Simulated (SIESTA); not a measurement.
MnAu:

```
Au Mn
1.0
     3.20776    0.00000    0.00000
     0.00000    3.20776    0.00000
     0.00000    0.00000    3.20776
Au Mn
1 1
Direct
  0.00000 0.00000 0.00000
  0.50000 0.50000 0.50000
```

The cell comes from a database or a generator and needn't be the stable form of this composition.

```yaml
Program: SIESTA 5.4.2
Task: single point
Functional: PBE
Potentials_or_basis: PseudoDojo 0.4 standard (PBE files)
Basis: DZP (energy shift 0.002 Ry)
Grid_cutoff: 800 Ry
Energy_shift: 0.002 Ry
k_mesh: 8 × 8 × 8
Occupations: fermi-dirac, width 0.05 eV
Spin: collinear spin, ferromagnetic start
Starting_moments: "[0.0, 4.0] μB"
```

On this cell: pressure 1.5 GPa; largest force zero by symmetry; net moment 4.11 μB per cell; site moments Au -0.22; Mn +4.32 μB; band gap on the k mesh none (metal or under the smearing width).

The same run follows on a disturbed copy (atoms moved at random, drawn with an rms of 0.05 Å):

```
Au Mn
1.0
     3.20776    0.00000    0.00000
     0.00000    3.20776    0.00000
     0.00000    0.00000    3.20776
Au Mn
1 1
Direct
  0.99936 0.99638 0.97845
  0.50045 0.51444 0.49863
```

Question: What changes?

Answer: The energy (extrapolated to zero smearing) moves by +9.0 meV/atom; pressure 1.8 GPa; largest force 0.421 eV/Å; net moment 4.10 μB per cell; site moments Au -0.21; Mn +4.32 μB; band gap on the k mesh none (metal or under the smearing width).

Forces in eV/Å, atoms in the order of the input:
```
Au   0.018  0.280  0.313
Mn  -0.018 -0.279 -0.313
```

Stress tensor (GPa, compression positive):
```
1.99 0.02 0.02
0.02 1.80 0.34
0.02 0.34 1.75
```

Caveats: semicore shells carry a single zeta, which can move pressures by several GPa and volumes by a few percent; the basis of atomic orbitals isn't converged, which shifts pressures, moduli and gaps.

Run times: two timed runs behind this (PBE single point; inputs of 2 atoms) took 1.7 min of wall time each, on one thread of Arm Neoverse V1. Launch command of the longer: `siesta < MnAu.fdf > MnAu.out 2>&1`. The hosts were shared with other jobs, which can slow a run.
